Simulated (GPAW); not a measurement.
# SiC (Moissanite 3C) (F-43m) in GPAW: settings compared

One crystal, SiC (Moissanite 3C), is run at these levels: r2SCAN, PBE; tasks: single point.

All numbers are computed with GPAW 26.7.0; they aren't measurements. Logs are shortened: lines on timing, memory, paths and dates and some standing lists are left out, and cuts for length are marked. The log counts tension as positive stress, the text compression.

**Experimental background.**

“Insight into the structural, elastic and electronic properties of a new orthorhombic 6O-SiC polytype”, 2020, pmc:7200658 quotes, for a bulk crystal of SiC: band gap 2.4 eV (indirect).

The results are compared with them further down.

## (1) Starting point

It takes space group F-43m (No. 216, cubic). The conventional cell has a = 4.358 Å, b = 4.358 Å, c = 4.358 Å, α = 90.00°, β = 90.00°, γ = 90.00°. Si (site symmetry -43m) is surrounded by 4 C at 1.89 Å. C (site symmetry -43m) has 4 Si at 1.89 Å as nearest neighbours.

## (2) Single point, r2SCAN

File run.py:

```python
from ase import Atoms
from ase.dft.bandgap import bandgap
from ase.io import write
from ase.units import GPa
from gpaw import GPAW, PW

atoms = Atoms(['Si', 'C'],
              cell=[[0.0, 2.179, 2.179],
                    [2.179, 0.0, 2.179],
                    [2.179, 2.179, 0.0]],
              scaled_positions=[[0.0, 0.0, 0.0],
                                [0.75, 0.75, 0.75]],
              pbc=True)

calc = GPAW(mode=PW(600),
            xc='MGGA_X_R2SCAN+MGGA_C_R2SCAN',
            kpts={'size': (8, 8, 8), 'gamma': True},
            occupations={'name': 'fermi-dirac', 'width': 0.05},
            nbands=11,
            convergence={'density': 1e-05, 'energy': 1e-05},
            maxiter=80,
            txt='gpaw.txt')
atoms.calc = calc
energy = atoms.get_potential_energy()
forces = atoms.get_forces()
stress = atoms.get_stress()
calc.write('gs.gpw')
write('result.traj', atoms)
print(f'Energy: {energy:.6f} eV')
print('Forces (eV/A):')
print(forces.round(4))
print('Stress (GPa):', (stress / GPa).round(3))
print('Fermi level:', round(calc.get_fermi_level(), 4), 'eV')
print(f'Gap: {bandgap(calc)[0]:.4f} eV, direct: {bandgap(calc, direct=True)[0]:.4f} eV')
```

Potentials or basis: GPAW PAW data sets (gpaw-data 1.2.1), pw.

Command:

```console
> OMP_NUM_THREADS=1 python run.py
```

gpaw.txt:

```text
__  _  _
 | _ |_)|_||  |
 |__||  | ||/\| - 26.7.0

Input parameters:
  mode=PW(ecut=600.0),
  convergence={'density': 1e-05, 'energy': 1e-05},
  kpts=MonkhorstPack(size=(8, 8, 8), gamma=True),
  maxiter=80,
  nbands=11,
  occupations=Occupations(name='fermi-dirac', width=0.05),
  xc=XC(name='MGGA_X_R2SCAN+MGGA_C_R2SCAN')

Diagonalizing LCAO Hamiltonian
Converting LCAO to pw mode

                 C

       Si

Atoms  # Å, Bohr magnetons
|   | symbol |        x |        y |        z |    initial magnetic moments |
|---|--------|----------|----------|----------|-----------------------------|
| 0 |     Si | 0.000000 | 0.000000 | 0.000000 | ( 0.0000,  0.0000,  0.0000) |
| 1 |      C | 3.268500 | 3.268500 | 3.268500 | ( 0.0000,  0.0000,  0.0000) |

Unit cell  # Å
| periodic |        x |        y |        z |  lengths |    angles |
|----------|----------|----------|----------|----------|-----------|
|      yes | 0.000000 | 2.179000 | 2.179000 | 3.081571 | 60.000000 |
|      yes | 2.179000 | 0.000000 | 2.179000 | 3.081571 | 60.000000 |
|      yes | 2.179000 | 2.179000 | 0.000000 | 3.081571 | 60.000000 |

Number of symmetries: 24
Symmetry operations  # r_c * U_cc + t_c -> r_c
|    | kind |            matrix            |
|----|------|------------------------------|
|  0 |  E   |  1, 0, 0,  0, 1, 0,  0, 0, 1 |
|  1 |  σ   |  1, 0, 0,  0, 0, 1,  0, 1, 0 |
|  2 |  σ   |  1, 0,-1,  0, 1,-1,  0, 0,-1 |
|  3 |  C3  |  1, 0,-1,  0, 0,-1,  0, 1,-1 |
|  4 |  C3  |  1,-1, 0,  0,-1, 1,  0,-1, 0 |
|  5 |  σ   |  1,-1, 0,  0,-1, 0,  0,-1, 1 |
|  6 |  σ   |  0, 1, 0,  1, 0, 0,  0, 0, 1 |
|  7 |  C3  |  0, 1, 0,  0, 0, 1,  1, 0, 0 |
|  8 |  C2  |  0, 1,-1,  1, 0,-1,  0, 0,-1 |
|  9 |  S4  |  0, 1,-1,  0, 0,-1,  1, 0,-1 |
| 10 |  C3  |  0, 0, 1,  1, 0, 0,  0, 1, 0 |
| 11 |  σ   |  0, 0, 1,  0, 1, 0,  1, 0, 0 |
| 12 |  S4  |  0, 0,-1,  1, 0,-1,  0, 1,-1 |
| 13 |  C3  |  0, 0,-1,  0, 1,-1,  1, 0,-1 |
| 14 |  S4  |  0,-1, 1,  1,-1, 0,  0,-1, 0 |
| 15 |  C2  |  0,-1, 1,  0,-1, 0,  1,-1, 0 |
| 16 |  C3  |  0,-1, 0,  1,-1, 0,  0,-1, 1 |
| 17 |  S4  |  0,-1, 0,  0,-1, 1,  1,-1, 0 |
| 18 |  S4  | -1, 1, 0, -1, 0, 1, -1, 0, 0 |
| 19 |  C3  | -1, 1, 0, -1, 0, 0, -1, 0, 1 |
| 20 |  C3  | -1, 0, 1, -1, 1, 0, -1, 0, 0 |
| 21 |  S4  | -1, 0, 1, -1, 0, 0, -1, 1, 0 |
| 22 |  σ   | -1, 0, 0, -1, 1, 0, -1, 0, 1 |
| 23 |  C2  | -1, 0, 0, -1, 0, 1, -1, 1, 0 |

BZ-sampling:
  Number of BZ points: 512
  Number of IBZ points: 29

  Monkhorst-Pack size: [8, 8, 8]
  Monkhorst-Pack shift: [0.0625, 0.0625, 0.0625]

K-points  # in reciprocal-cell coordinates
|     |                                coordinates |     weight |
|-----|--------------------------------------------|------------|
|   0 | (  0.00000000,   0.00000000,   0.00000000) | 0.00195312 |
|   1 | (  0.12500000,   0.12500000,   0.00000000) | 0.01171875 |
|   2 | (  0.12500000,   0.12500000,   0.12500000) | 0.01562500 |
|   3 | (  0.25000000,   0.12500000,   0.12500000) | 0.02343750 |
|   4 | (  0.25000000,   0.25000000,   0.00000000) | 0.01171875 |
|   5 | (  0.25000000,   0.25000000,   0.12500000) | 0.04687500 |
|   6 | (  0.25000000,   0.25000000,   0.25000000) | 0.01562500 |
|   7 | (  0.37500000,   0.25000000,  -0.37500000) | 0.04687500 |
|   8 | (  0.37500000,   0.25000000,   0.12500000) | 0.04687500 |
|   9 | (  0.37500000,   0.25000000,   0.25000000) | 0.04687500 |
| ... |                                            |            |
|  28 | (  0.50000000,   0.50000000,   0.50000000) | 0.00781250 |

Plane wave coefficients: 701
Cutoff: 600.0 eV

Spin-components: 1 (collinear spins)
Bands:           11
Projectors:      10
Spin-degeneracy: 2
Datatype:        complex128

Density:
  Valence electrons: 8.0
  Components: 1
  Grid points: [18 18 18]
  Charge: 0.0  # |e|

Potential:
  Grid points: [18 18 18]

species:
  Si:
    name:    Silicon
    Z:       14.0
    valence: 4
    core:    10
    charge:  0.0  # [|e|]
    compensation charges:
      type: gauss
      rc: 0.33  # [Å]
      lmax: 2
    cutoffs:
      filter: 1.86  # [Å]
      core: 2.06  # [Å]
    projectors
    | kind |    occ | energy [eV] | rcut [Å] |
    |------|--------|-------------|----------|
    |   3s |  2.000 |     -10.812 |    1.058 |
    |   3p |  2.000 |      -4.081 |    1.058 |
    |    s |        |      16.399 |    1.058 |
    |    p |        |      23.130 |    1.058 |
    |    d |        |       0.000 |    1.058 |

    Using partial waves for Si as LCAO basis

  C:
    name:    Carbon
    Z:       6.0
    valence: 4
    core:    2
    charge:  0.0  # [|e|]
    compensation charges:
      type: gauss
      rc: 0.20  # [Å]
      lmax: 2
    cutoffs:
      filter: 1.14  # [Å]
      core: 1.14  # [Å]
    projectors
    | kind |    occ | energy [eV] | rcut [Å] |
    |------|--------|-------------|----------|
    |   2s |  2.000 |     -13.751 |    0.635 |
    |   2p |  2.000 |      -5.284 |    0.635 |
    |    s |        |      13.461 |    0.635 |
    |    p |        |      21.927 |    0.635 |
    |    d |        |       0.000 |    0.635 |

    Using partial waves for C as LCAO basis

Reference energy: -8913.972366  # eV

eigensolver:
  PPCG
  Converge bands: occupied
  niter=2

density mixing:
  MSR1-Mixer
  Pratt-step length: 0.05
  Maximum mixing coefficient: 0.75
  Old densities: 10
  SVD Regularization: 0.005
  Good broyden scale: 1.0
  Trust region scale: 1.0
  Backstep threshold: 4.0
  History deletion threshold: 6.0
  Fourier metric: weight=20.0, sigma=0.015

occupation numbers:
  Fermi-Dirac:
    width: 0.0500  # eV

poisson solver:
  ecut: 4800.0  # eV

xc functional:
  name: MGGA_X_R2SCAN+MGGA_C_R2SCAN with 2 nearest neighbor stencil

convergence criteria:
- Maximum integral of absolute [dens]ity change: 1e-05 electrons / valence electron
- Maximum [total energy] change in last 3 cyles: 1e-05 eV / valence electron
- Maximum integral of absolute [eigenst]ate change: 4e-08 eV^2 / valence electron
maximum number of iterations: 80

SCF iterations
|iter     | |      energy | eigst |  dens |
|---------|-|-------------|-------|-------|
|iter:   1| |  -21.714614 | -0.11 |       |
|iter:   2| |  -20.068311 | -1.40 | -0.58 |
|iter:   3| |  -19.096300 | -0.93 | -0.62 |
|iter:   4| |  -19.120430 | -2.65 | -1.36 |
|iter:   5| |  -19.125801 | -3.07 | -1.66 |
|iter:   6| |  -19.125901 | -5.14 | -2.57 |
|iter:   7| |  -19.125924 | -5.66 | -3.12 |
|iter:   8| |  -19.125925c| -6.96 | -3.93 |
|iter:   9| |  -19.125925c| -8.28c| -4.58 |
|iter:  10| |  -19.125925c| -9.08c| -5.54c|

Converged in 10 steps
Energy contributions relative to reference atoms: (reference = -8913.972366)

Energy contributions:
  Kinetic:          12.269966
  Coulomb:          -9.746534
  Zero:             -0.031354
  External:          0.000000
  Xc:              -21.618003
  Entropy:          -0.000000
  Spinorbit:         0.000000
  ----------------------------
  Free energy:     -19.125925
  Extrapolated:    -19.125925

dipole moment: (-8.063195, -8.063195, -8.063195)  # |e|*Ang

Fermi level: 9.003
Eigenvalues  # (at kpt = [0.000, 0.000, 0.000])
| band index |      eig [eV] | occ [0-2] |
|------------|---------------|-----------|
|          0 |        -8.058 |     2.000 |
|          1 |         8.124 |     2.000 |
|          2 |         8.124 |     2.000 |
|          3 |         8.124 |     2.000 |
|          4 |        15.023 |     0.000 |
|          5 |        15.988 |     0.000 |
|          6 |        15.988 |     0.000 |
|          7 |        15.988 |     0.000 |
|          8 |        23.307 |     0.000 |
|          9 |        23.307 |     0.000 |
|         10 |        25.900 |     0.000 |

Gap: 1.744 eV
Transition (v -> c):
  (s=0, k=0, n=3, [0.00, 0.00, 0.00]) -> (s=0, k=24, n=4, [0.50, 0.50, 0.00])
Direct/indirect transitions are different
Direct gap: 5.080 eV
Transition at: (s=0, k=24, n=3, [0.50, 0.50, 0.00])

Forces  # eV/Ang
|        x |        y |        z |
|----------|----------|----------|
| -0.00000 | -0.00000 | -0.00000 |  # Si   0
|  0.00000 | -0.00000 |  0.00000 |  # C    1

Stress tensor  # eV/Ang^3
|         x |         y |         z |
|-----------|-----------|-----------|
| -0.007431 | -0.000000 | -0.000000 |
| -0.000000 | -0.007431 | -0.000000 |
| -0.000000 | -0.000000 | -0.007431 |

# Writing to gs.gpw (mode='')
```

Wall time 20 s (1 thread of Arm Neoverse V1, shared host); peak memory 0.17 GiB.

What came out:

```
Free energy            : -19.1259 eV
Pressure               : 1.2 GPa
Band gap on the k mesh : 1.74 eV, indirect (least direct gap 5.08 eV)
```

Levels at points of the mesh, in eV from the valence-band top:
```tsv
k point	band 1	band 2	band 3	band 4	band 5	band 6	band 7
(0.00, 0.00, 0.00)	-16.18	0.00	0.00	0.00	6.90	7.86	7.86
(0.50, 0.50, 0.00)	-11.09	-8.05	-3.34	-3.34	1.74	4.82	15.16
(0.50, 0.50, 0.50)	-12.56	-8.82	-1.11	-1.11	6.01	7.76	7.76
```

Caveat: the cutoff is short for stress and forces, so pressures can be off by a GPa or more; the PAW data sets were made with another functional, which shifts forces and pressure a little.

## (3) Single point, PBE

File run.py:

```python
from ase.dft.bandgap import bandgap
from ase.io import read, write
from ase.units import GPa
from gpaw import GPAW, PW

atoms = read('SiC.cif')

calc = GPAW(mode=PW(1200),
            xc='PBE',
            kpts={'size': (10, 10, 10), 'gamma': True},
            occupations={'name': 'fermi-dirac', 'width': 0.05},
            nbands=11,
            convergence={'density': 1e-05, 'energy': 1e-05},
            maxiter=75,
            txt='gpaw.txt')
atoms.calc = calc
energy = atoms.get_potential_energy()
forces = atoms.get_forces()
stress = atoms.get_stress()
calc.write('gs.gpw')
write('result.traj', atoms)
print(f'Energy: {energy:.6f} eV')
print('Forces (eV/A):')
print(forces.round(4))
print('Stress (GPa):', (stress / GPa).round(3))
print('Fermi level:', round(calc.get_fermi_level(), 4), 'eV')
print(f'Gap: {bandgap(calc)[0]:.4f} eV, direct: {bandgap(calc, direct=True)[0]:.4f} eV')
```

File SiC.cif:

```cif
data_SiC
_cell_length_a 3.08157135
_cell_length_b 3.08157135
_cell_length_c 3.08157135
_cell_angle_alpha 60.00000000
_cell_angle_beta 60.00000000
_cell_angle_gamma 60.00000000
_space_group_name_H-M_alt 'P1'
_space_group_name_Hall 'P 1'
_space_group_IT_number 1
loop_
_space_group_symop_operation_xyz
'x,y,z'
loop_
_atom_site_label
_atom_site_type_symbol
_atom_site_symmetry_multiplicity
_atom_site_Wyckoff_symbol
_atom_site_fract_x
_atom_site_fract_y
_atom_site_fract_z
_atom_site_occupancy
Si1 Si 1 a 0.0000000000 0.0000000000 0.0000000000 1
C1 C 1 a 0.7500000000 0.7500000000 0.7500000000 1
```

Potentials or basis: GPAW PAW data sets (gpaw-data 1.2.1), pw.

Command:

```console
> OMP_NUM_THREADS=1 python run.py
```

Run time: 12 s. Hardware: 1 thread of Intel Xeon Platinum 8488C (Sapphire Rapids), shared host; peak memory 0.18 GiB.

Results (log left out):

| Item | Value |
| --- | --- |
| Free energy | -14.9924 eV |
| Pressure | 4.7 GPa |
| Band gap on the k mesh | 1.35 eV, indirect (least direct gap 4.54 eV) |

Levels at points of the mesh, in eV from the valence-band top:
```csv
k point,band 1,band 2,band 3,band 4,band 5,band 6,band 7
"(0.00, 0.00, 0.00)",-15.41,0.00,0.00,0.00,6.26,7.30,7.30
"(0.50, 0.50, 0.00)",-10.40,-7.80,-3.19,-3.19,1.35,4.31,14.03
"(0.50, 0.50, 0.50)",-11.84,-8.55,-1.05,-1.05,5.43,7.22,7.22
```

## (4) Single point, PBE

Edit run.py of step 3 so:

```diff
@@ -1 +1,3 @@
+import spglib
+from ase import Atoms
 from ase.dft.bandgap import bandgap
@@ -6,6 +8,9 @@
 atoms = read('SiC.cif')
+cell, positions, numbers = spglib.find_primitive(
+    (atoms.cell[:], atoms.get_scaled_positions(), atoms.numbers), symprec=1e-4)
+atoms = Atoms(numbers, cell=cell, scaled_positions=positions, pbc=True)
 
-calc = GPAW(mode=PW(1200),
+calc = GPAW(mode=PW(800),
             xc='PBE',
-            kpts={'size': (10, 10, 10), 'gamma': True},
+            kpts={'size': (13, 13, 13), 'gamma': True},
             occupations={'name': 'fermi-dirac', 'width': 0.05},
@@ -13,3 +18,3 @@
             convergence={'density': 1e-05, 'energy': 1e-05},
-            maxiter=75,
+            maxiter=50,
             txt='gpaw.txt')
```

File SiC.cif:

```cif
data_SiC
_cell_length_a 4.35800000
_cell_length_b 4.35800000
_cell_length_c 4.35800000
_cell_angle_alpha 90.00000000
_cell_angle_beta 90.00000000
_cell_angle_gamma 90.00000000
_space_group_name_H-M_alt 'F-43m'
_space_group_name_Hall 'F -4 2 3'
_space_group_IT_number 216
loop_
_space_group_symop_operation_xyz
'x,y,z'
'y,-x,-z'
'-x,-y,z'
'-y,x,-z'
'x,-y,-z'
'y,x,z'
'-x,y,-z'
'-y,-x,z'
'z,x,y'
'-z,y,-x'
'z,-x,-y'
'-z,-y,x'
'-z,x,-y'
'z,y,x'
'-z,-x,y'
'z,-y,-x'
'y,z,x'
'-x,-z,y'
'-y,z,-x'
'x,-z,-y'
'-y,-z,x'
'x,z,y'
'y,-z,-x'
'-x,z,-y'
'x,y+1/2,z+1/2'
'y,-x+1/2,-z+1/2'
'-x,-y+1/2,z+1/2'
'-y,x+1/2,-z+1/2'
'x,-y+1/2,-z+1/2'
'y,x+1/2,z+1/2'
'-x,y+1/2,-z+1/2'
'-y,-x+1/2,z+1/2'
'z,x+1/2,y+1/2'
'-z,y+1/2,-x+1/2'
'z,-x+1/2,-y+1/2'
'-z,-y+1/2,x+1/2'
'-z,x+1/2,-y+1/2'
'z,y+1/2,x+1/2'
'-z,-x+1/2,y+1/2'
'z,-y+1/2,-x+1/2'
'y,z+1/2,x+1/2'
'-x,-z+1/2,y+1/2'
'-y,z+1/2,-x+1/2'
'x,-z+1/2,-y+1/2'
'-y,-z+1/2,x+1/2'
'x,z+1/2,y+1/2'
'y,-z+1/2,-x+1/2'
'-x,z+1/2,-y+1/2'
'x+1/2,y,z+1/2'
'y+1/2,-x,-z+1/2'
'-x+1/2,-y,z+1/2'
'-y+1/2,x,-z+1/2'
'x+1/2,-y,-z+1/2'
'y+1/2,x,z+1/2'
'-x+1/2,y,-z+1/2'
'-y+1/2,-x,z+1/2'
'z+1/2,x,y+1/2'
'-z+1/2,y,-x+1/2'
'z+1/2,-x,-y+1/2'
'-z+1/2,-y,x+1/2'
'-z+1/2,x,-y+1/2'
'z+1/2,y,x+1/2'
'-z+1/2,-x,y+1/2'
'z+1/2,-y,-x+1/2'
'y+1/2,z,x+1/2'
'-x+1/2,-z,y+1/2'
'-y+1/2,z,-x+1/2'
'x+1/2,-z,-y+1/2'
'-y+1/2,-z,x+1/2'
'x+1/2,z,y+1/2'
'y+1/2,-z,-x+1/2'
'-x+1/2,z,-y+1/2'
'x+1/2,y+1/2,z'
'y+1/2,-x+1/2,-z'
'-x+1/2,-y+1/2,z'
'-y+1/2,x+1/2,-z'
'x+1/2,-y+1/2,-z'
'y+1/2,x+1/2,z'
'-x+1/2,y+1/2,-z'
'-y+1/2,-x+1/2,z'
'z+1/2,x+1/2,y'
'-z+1/2,y+1/2,-x'
'z+1/2,-x+1/2,-y'
'-z+1/2,-y+1/2,x'
'-z+1/2,x+1/2,-y'
'z+1/2,y+1/2,x'
'-z+1/2,-x+1/2,y'
'z+1/2,-y+1/2,-x'
'y+1/2,z+1/2,x'
'-x+1/2,-z+1/2,y'
'-y+1/2,z+1/2,-x'
'x+1/2,-z+1/2,-y'
'-y+1/2,-z+1/2,x'
'x+1/2,z+1/2,y'
'y+1/2,-z+1/2,-x'
'-x+1/2,z+1/2,-y'
loop_
_atom_site_label
_atom_site_type_symbol
_atom_site_symmetry_multiplicity
_atom_site_Wyckoff_symbol
_atom_site_fract_x
_atom_site_fract_y
_atom_site_fract_z
_atom_site_occupancy
Si1 Si 4 a 0.0000000000 0.0000000000 0.0000000000 1
C1 C 4 c 0.2500000000 0.2500000000 0.2500000000 1
```

Command:

```console
> OMP_NUM_THREADS=1 python run.py
```

It took 16 s on 1 thread of INTEL XEON PLATINUM 8581C at 2.30GHz (Emerald Rapids), shared host; peak memory 0.17 GiB.

It converged, with:

| Item | Value |
| --- | --- |
| Free energy | -14.9803 eV |
| Pressure | 4.5 GPa |
| Band gap on the k mesh | 1.42 eV, indirect (least direct gap 4.58 eV) |

Levels at points of the mesh, in eV from the valence-band top:
```
           k point  band 1  band 2  band 3  band 4  band 5  band 6  band 7
(0.00, 0.00, 0.00)  -15.41    0.00    0.00    0.00    6.26    7.30    7.30
```

Caveat: an odd mesh through Γ misses points on the zone boundary, where band edges often lie.

## (5) Summary

| level | k mesh | cutoff (eV) | maxiter | other keys | gap on the mesh (eV) | pressure (GPa) |
| --- | --- | --- | --- | --- | --- | --- |
| r2SCAN | 8 × 8 × 8 | 600 | 80 | - | 1.74 | 1.2 |
| PBE | 10 × 10 × 10 | 1200 | 75 | several, not listed | 1.35 | 4.7 |
| PBE | 13 × 13 × 13 | 800 | 50 | several, not listed | 1.42 | 4.5 |

Alike in all rows: task single point; potentials or basis GPAW PAW data sets (gpaw-data 1.2.1), pw; no spin polarisation; cell as given; smearing fermi-dirac 0.05 eV.

Caveats: the cutoff is short for stress and forces, so pressures can be off by a GPa or more (some runs); the PAW data sets were made with another functional, which shifts forces and pressure a little (some runs); an odd mesh through Γ misses points on the zone boundary, where band edges often lie (some runs).

Total energies depend on the potentials used, so only differences within one code and one set of settings carry meaning.

## (6) Against experiment

Step 2. A measured gap of SiC is 2.4 eV (indirect; quoted in “Insight into the structural, elastic and electronic properties of a new orthorhombic 6O-SiC polytype”, 2020, pmc:7200658); the calculated 1.74 eV misses it by -0.66 eV. The value is that of r2SCAN on a finite k mesh, which can miss the band edges, without temperature or zero-point motion.
